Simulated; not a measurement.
A plane-wave DFT run (scalar-relativistic PAW potentials unless the input names others): input and command.

```yaml
crystal:
  lattice:
    - [11.3, 0.0, 0.0]
    - [0.0, 9.3, 0.0]
    - [0.0, 0.0, 4.1902556434]
  atoms:
    - { symbol: Al, position: [0.435760036, 0.5, 0.0], spin: 0.5 }
    - { symbol: As, position: [0.3364994922, 0.5, 0.5], spin: 0.5 }
    - { symbol: As, position: [0.6635005078, 0.5, 0.0], spin: 0.5 }
    - { symbol: Al, position: [0.564239964, 0.5, 0.5], spin: 0.5 }
basis:
  ecutwfc: 420
kpoints:
  mp_grid: { grid: [1, 1, 15] }
hamiltonian:
  xc: pbe
  hubbard: { sites: [{ species: As, l: p, u_eff: -5.0 }] }
scf:
  occupations: { method: gaussian, width: 0.05 }
  max_iter: 60
output:
  forces: true
  eigenvalues: true
  stress: true
magnetization:
  spin_polarized: true
```

```bash
dft run input.yaml --threads 2 --pin off --max-ram 5120MiB --backend cpu --events-out ev --progress --plain --runs-dir out
```

Abridged log:
```
Al: projections on atomic orbitals take those of the free atom [Ne] 3s2 3p1, of charge +0.00 (hamiltonian.pseudopotentials.projection_atoms); the dataset's partial waves leave at most 3.3e-8 of an orbital's norm unspanned inside its sphere
As: projections on atomic orbitals take those of the free atom [Ar] 3d10 4s2 4p3, of charge +0.00 (hamiltonian.pseudopotentials.projection_atoms); the dataset's partial waves leave at most 1.7e-6 of an orbital's norm unspanned inside its sphere
Pseudopotentials: kind: paw
Pseudopotential: Al, paw, valence charge 3, recommended cutoff 420 eV (normal)
Pseudopotential: As, paw, valence charge 15, recommended cutoff 420 eV (normal)
Functional definition: PBE
Crystal: 4 atoms, lattice volume = 440.354 Å³
Basis set: ecut = 420 eV, 8553 PW (Γ), exchange–correlation on 160×128×60 points (8 copies of the dense FFT grid, shifted against one another)
Bands: 23, of which v1, the nominal top of the filled ones, is band 18 counted from 1 (17 counted from 0)
Symmetry: 8 space group operations
Space group: Pmma (ITA 51), of the structure as read, at distance tolerance 7.6e-5 Å
Magnetic group: BNS 51.289 (UNI 387), of the structure as read, at distance tolerance 7.6e-5 Å
k-points: 8 of 15
Initial density: superposition of atomic densities (neutral atoms: chi_scale 0, normalization atom)
Starting moments: Σ|m| = 2 μB on 4 of 4 sites
Initial wavefunctions: pseudopotential atomic-orbital guess
Functional: x = pbe(κ = 0.804, μ = 0.21951497), c = pbe(β = 0.06672455)
SCF iter   1: F=—  HF=-10794.568584 eV  |F-HF|=—  |Δ(HF+E_count)|=         —  Δρ=1.66e-2 (↑1.50e-2 ↓1.66e-2) dr2=2.69e0  dr2_m=7.01e-1  M=0.000 μB ∫|m|=0.564 μB  β_m=0.30  ethr=3.10e-3  ⟨swp⟩=8.4  Hψ=1978  notcnv=0
spin=Collinear: Resta preconditioning applied to the charge; magnetization (m = ρ↑ − ρ↓) channel mixes plain (no charge-response kernel on spin).
SCF iter   2: F=—  HF=-10793.594527 eV  |F-HF|=—  |Δ(HF+E_count)|=   9.74e-1  Δρ=1.09e-2 (↑1.04e-2 ↓1.09e-2) dr2=9.37e-1  dr2_m=3.41e-1  M= 0.000 μB ∫|m|=0.436 μB  β_m=0.30  ethr=3.10e-3  ⟨swp⟩=2.9  Hψ=650  notcnv=0  defer=16
SCF iter   3: F=—  HF=-10793.205086 eV  |F-HF|=—  |Δ(HF+E_count)|=   3.89e-1  Δρ=6.80e-3 (↑6.80e-3 ↓6.67e-3) dr2=6.36e-2  dr2_m=1.67e-1  M=0.000 μB ∫|m|=0.377 μB  β_m=0.30  ethr=2.60e-3  ⟨swp⟩=3.0  Hψ=556  notcnv=0  defer=16
SCF iter   4: F=—  HF=-10793.154676 eV  |F-HF|=—  |Δ(HF+E_count)|=   5.04e-2  Δρ=4.67e-3 (↑4.67e-3 ↓4.66e-3) dr2=2.40e-2  dr2_m=8.15e-2  M=0.003 μB ∫|m|=0.277 μB  β_m=0.30  ethr=1.77e-4  ⟨swp⟩=2.6  Hψ=522  notcnv=0  defer=15
SCF iter   5: F=—  HF=-10793.140079 eV  |F-HF|=—  |Δ(HF+E_count)|=   1.46e-2  Δρ=3.21e-3 (↑3.11e-3 ↓3.21e-3) dr2=1.11e-3  dr2_m=4.01e-2  M=0.017 μB ∫|m|=0.174 μB  β_m=0.30  ethr=6.67e-5  ⟨swp⟩=2.8  Hψ=656  notcnv=0  defer=13
SCF iter   6: F=—  HF=-10793.137472 eV  |F-HF|=—  |Δ(HF+E_count)|=   2.61e-3  Δρ=2.26e-3 (↑2.18e-3 ↓2.26e-3) dr2=2.32e-3  dr2_m=1.97e-2  M=0.047 μB ∫|m|=0.133 μB  β_m=0.30  ethr=3.07e-6  ⟨swp⟩=2.6  Hψ=730  notcnv=0  defer=13
SCF iter   7: F=—  HF=-10793.138028 eV  |F-HF|=—  |Δ(HF+E_count)|=   5.57e-4  Δρ=1.58e-3 (↑1.57e-3 ↓1.58e-3) dr2=3.90e-4  dr2_m=9.99e-3  M=0.040 μB ∫|m|=0.103 μB  β_m=0.30  ethr=3.07e-6  ⟨swp⟩=2.5  Hψ=596  notcnv=0  defer=13
Mixer restart at iter 7: flushing history
spin-set hold released at iteration 7 (site moments contracting): the magnetisation degrees of freedom join the quasi-Newton model from the next iteration; the mixer history was flushed
SCF iter   8: F=—  HF=-10793.138954 eV  |F-HF|=—  |Δ(HF+E_count)|=   9.25e-4  Δρ=1.13e-3 (↑1.11e-3 ↓1.13e-3) dr2=3.27e-4  dr2_m=5.07e-3  M=0.040 μB ∫|m|=0.083 μB  β_m=0.65  ethr=1.08e-6  ⟨swp⟩=2.0  Hψ=467  notcnv=0  defer=13
   ...
SCF iter  10: F=—  HF=-10793.141500 eV  |F-HF|=—  |Δ(HF+E_count)|=   1.06e-5  Δρ=1.10e-4 (↑5.65e-5 ↓1.10e-4) dr2=7.38e-5  dr2_m=2.66e-5  M=0.018 μB ∫|m|=0.023 μB  β_m=0.64  ethr=9.10e-7  ⟨swp⟩=2.2  Hψ=464  notcnv=0  defer=12
SCF iter  11: F=—  HF=-10793.141570 eV  |F-HF|=—  |Δ(HF+E_count)|=   7.03e-5  Δρ=4.80e-5 (↑4.76e-5 ↓4.80e-5) dr2=2.47e-6  dr2_m=8.99e-6  M=0.012 μB ∫|m|=0.014 μB  β_m=0.73  ethr=2.05e-7  ⟨swp⟩=2.0  Hψ=488  notcnv=0  defer=13
SCF iter  12: F=—  HF=-10793.141611 eV  |F-HF|=—  |Δ(HF+E_count)|=   4.02e-5  Δρ=2.20e-5 (↑2.20e-5 ↓2.07e-5) dr2=6.75e-8  dr2_m=1.84e-6  M=0.005 μB ∫|m|=0.008 μB  β_m=0.73  ethr=2.78e-10  ⟨swp⟩=10.4  Hψ=2172  notcnv=0
SCF iter  13: F=—  HF=-10793.141621 eV  |F-HF|=—  |Δ(HF+E_count)|=   1.05e-5  Δρ=1.21e-5 (↑1.21e-5 ↓1.06e-5) dr2=5.17e-8  dr2_m=5.17e-7  M=0.003 μB ∫|m|=0.004 μB  β_m=0.79  ethr=1.87e-10  ⟨swp⟩=8.0  Hψ=1723  notcnv=0
SCF iter  14: F=-10793.141625 eV  HF=-10793.141625 eV  |F-HF|=1.92e-7  |Δ(HF+E_count)|=   3.89e-6  Δρ=5.21e-6 (↑4.06e-6 ↓5.21e-6) dr2=3.96e-8  dr2_m=8.26e-8  M=0.001 μB ∫|m|=0.002 μB  β_m=0.85  ethr=1.44e-10  ⟨swp⟩=7.6  Hψ=1713  notcnv=0
SCF iter  15: F=-10793.141626 eV  HF=-10793.141626 eV  |F-HF|=1.23e-9  |Δ(HF+E_count)|=   6.05e-7  Δρ=7.54e-7 (↑6.35e-7 ↓7.54e-7) dr2=3.46e-9  dr2_m=1.46e-9  M= 0.000 μB ∫|m|=0.000 μB  β_m=0.83  ethr=1.10e-10  ⟨swp⟩=3.2  Hψ=1580  notcnv=0
SCF iter  16: F=-10793.141626 eV  HF=-10793.141626 eV  |F-HF|=3.31e-10  |Δ(HF+E_count)|=   3.83e-9  Δρ=2.16e-7 (↑2.16e-7 ↓2.13e-7) dr2=8.37e-11  dr2_m=1.75e-10  M= 0.000 μB ∫|m|=0.000 μB  β_m=0.83  ethr=9.61e-12  ⟨swp⟩=1.2  Hψ=1003  notcnv=0
SCF iter  17: F=-10793.141626 eV  HF=-10793.141626 eV  |F-HF|=1.46e-11  |Δ(HF+E_count)|=  7.19e-10  Δρ=7.30e-8 (↑7.30e-8 ↓6.56e-8) dr2=4.03e-11  dr2_m=1.57e-11  M= 0.000 μB ∫|m|=0.000 μB  ethr=1.00e-12  ⟨swp⟩=1.0  Hψ=1076  notcnv=0
SCF 1 converged in 17 iterations: F = -10793.141626 eV  dr2 = 4.03e-11
WARN: the starting moments were not kept: the SCF closed with an absolute magnetisation of 8.2e-6 μB, where they sum to 2 μB in size (4 sites). That is at most 0.1 of that sum. Measured as dr2_m measures the in/out step, that magnetisation stands 2.7e-12 eV from none, at or under the dr2_threshold of 1.0e-7 eV: it is no larger than a step whose dr2_m would equal this threshold. The system may hold no moment; this SCF shows only that its start led to no more than that. To try another start: raise the starting moments (crystal.atoms[].spin, magnetization.per_species, magnetization.initial_magnet ...
SCF converged after 17 iterations
Magnetization:  0.0000 μB (18.0000 up, 18.0000 down)
Absolute magnetization: 0.0000 μB (∫|ρ↑−ρ↓|, with the PAW one-centre terms)
Spin contamination: 0.0000 ħ² per cell (⟨S²⟩ above its minimum at these occupations)
Per-site moments (μB) at R_I (Å): [(2.79372057e-7, 0.98029704), (1.07670583e-7, 0.98029704), (1.07670583e-7, 0.98029704), (2.79372057e-7, 0.98029704)]
Free energy (F): -10793.141626 eV
Harris-Foulkes:  -10793.141626 eV  (|F-HF|=1.46e-11)
Internal energy: -10793.138927 eV  (E = F + TS)
E sigma→0 (E₀):  -10793.140276 eV
Entropy (-TS):   -0.002699 eV (-0.675 meV/atom)
Fermi energy:    -2.185777 eV
--- Forces (eV/Å), atoms counted from 1 ---
  atom   1  Al     0.20970700     0.00000000     0.00000000
  atom   2  As    -0.31886736     0.00000000     0.00000000
  atom   3  As     0.31886736     0.00000000     0.00000000
  atom   4  Al    -0.20970700     0.00000000     0.00000000
--- Stress (GPa, compression-positive) ---
        0.328251       0.000000       0.000000
        0.000000       0.027229       0.000000
        0.000000       0.000000       0.039120
  P = ⅓ Tr σ = 0.1315 GPa (1.315 kbar)
Occupation matrices written to <dir>
```

Question: What should be changed?

Answer: The fault is an enormous or negative U (hamiltonian.hubbard: not typed → {"sites": [{"species": "As", "l": "p", "u_eff": -5.0}]}, the first being the value of the sound run). Setting it back cures it. The run converged all the same, with an energy at zero smearing 1.8 eV/atom below the reference's (the Hamiltonian itself differs), pressure 0.13 GPa (averaged over a cell that holds vacuum), largest force 0.319 eV/Å, gap on the mesh 0.08 eV, so convergence alone doesn't show that an input is right. A reference run on usual settings, whose relaxation ended at this geometry, converged, and the end of its own relaxation has pressure 0.01 GPa (averaged over a cell that holds vacuum), largest force 0.005 eV/Å, gap on the mesh 0.65 eV.

The run took 23 s on 2 threads of AMD EPYC (Zen 3) (shared host), peak memory 0.75 GiB.